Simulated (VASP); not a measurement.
ZnCdSe2:

```
Cd Se Zn
1.0
     4.15045    0.00000    0.00000
     0.00000    4.15045    0.00000
     0.00000    0.00000    5.96197
Cd Se Zn
1 2 1
Direct
  0.00000 0.00000 0.00000
  0.50000 0.00000 0.27392
  0.00000 0.50000 0.72608
  0.50000 0.50000 0.50000
```

The cell comes from a database or a generator and needn't be the stable form of this composition.

Base run:

| Property | Result |
| --- | --- |
| Program | VASP 6.6.1 |
| Functional | r2SCAN |
| Potentials or basis | VASP PAW PBE potentials, release 64 (Cd, Se, Zn) |
| Cutoff | 520 eV |
| k mesh | 5 × 5 × 4 |
| Occupations | fermi-dirac, width 0.05 eV |
| Spin | no spin polarisation |

Its results: band gap on the k mesh 1.29 eV, direct; pressure 0.1 GPa; largest force 0.012 eV/Å.

Task: The run is repeated on the same cell with these changes: functional from r2SCAN to RPBE. What comes out?

Result: Band gap on the k mesh 0.95 eV, direct; pressure 4.0 GPa; largest force 0.013 eV/Å.

r2SCAN gives the wider gap, since meta-GGAs in the generalised Kohn-Sham scheme recover part of the derivative discontinuity.

Caveats: the PAW data sets were made with another functional, which shifts forces and pressure a little.

Wall times with 4 atoms in the input: RPBE band structure, 2.2 min; r2SCAN band structure, 8.6 min. They ran on one MPI rank of AMD EPYC 9R45 (Zen 5). Launch command: `mpirun -np 1 vasp_std > vasp.out`. This isn't a like-for-like benchmark. The hosts were shared with other jobs.
